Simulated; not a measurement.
The system is GdSi2Rh2.

```
Gd Rh Si
1.0
    -2.02712    2.02712    5.00637
     2.02712   -2.02712    5.00637
     2.02712    2.02712   -5.00637
Gd Rh Si
1 2 2
Cartesian
  0.0000 0.0000 0.0000
  2.0271 0.0000 2.5032
  0.0000 2.0271 2.5032
  0.0000 0.0000 3.7735
  0.0000 0.0000 6.2393
```

The cell is a database's computed one.

```yaml
Program: an electronic-structure code
Task: relaxation of cell and atoms
Functional: RPBE
Dispersion: D4
Potentials_or_basis: built-in PAW
Cutoff: "420 eV (not typed: the program's choice for these potentials)"
k_mesh: 9 × 9 × 9
Occupations: fermi-dirac, width 0.05 eV
Spin: collinear spin, ferromagnetic start
Starting_moments: "[7.0, 0.6, 0.6, 0.0, 0.0] μB"
```

At the start: volume 16.46 Å³/atom.

How do energy, volume and symmetry change on relaxing?

It ends after 5 steps and the volume is 15.95 Å³/atom (-3.1 %); space group I4/mmm (No. 139, to 0.05 Å); moment 7.12 μB per cell.

The path:
```csv
step,energy change (eV),largest force (eV/Å),volume (Å³)
1,0.0000,0.2412,82.29
2,-0.0368,0.0032,79.05
3,-0.0435,0.0626,79.77
4,-0.0437,0.0029,79.75
5,-0.0425,0.0033,79.75
```

Final structure:
```yaml
crystal:
  lattice:
    - [-2.00633, 2.00633, 4.95322]
    - [2.00633, -2.00633, 4.95322]
    - [2.00633, 2.00633, -4.95322]
  atoms:
    - { symbol: Gd, position: [0.00000, 0.00000, 0.00000] }
    - { symbol: Rh, position: [0.25000, 0.75000, 0.50000] }
    - { symbol: Rh, position: [0.75000, 0.25000, 0.50000] }
    - { symbol: Si, position: [0.37913, 0.37913, 0.00000] }
    - { symbol: Si, position: [0.62087, 0.62087, 0.00000] }
```

Caveat: the plane-wave basis is chosen anew once the cell has moved, so the energies of steps on either side of that aren't comparable; without U or exact exchange the f levels are misplaced, which can shift volumes; the PAW data sets come from PBE, with cores solved anew for the run's functional, which leaves a small shift of forces and pressure.

Run time: the RPBE+D4 cell relaxation behind this (5 atoms in its input) needed 80 s (wall time) on 2 threads of Intel Xeon Platinum 8488C (Sapphire Rapids), with a peak memory of 0.72 GiB. The command was `dft run input.yaml --threads 2 --pin off --max-ram 5632MiB --backend cpu --events-out ev --progress --plain --runs-dir out`. The host was shared with other jobs. The program was a development build.
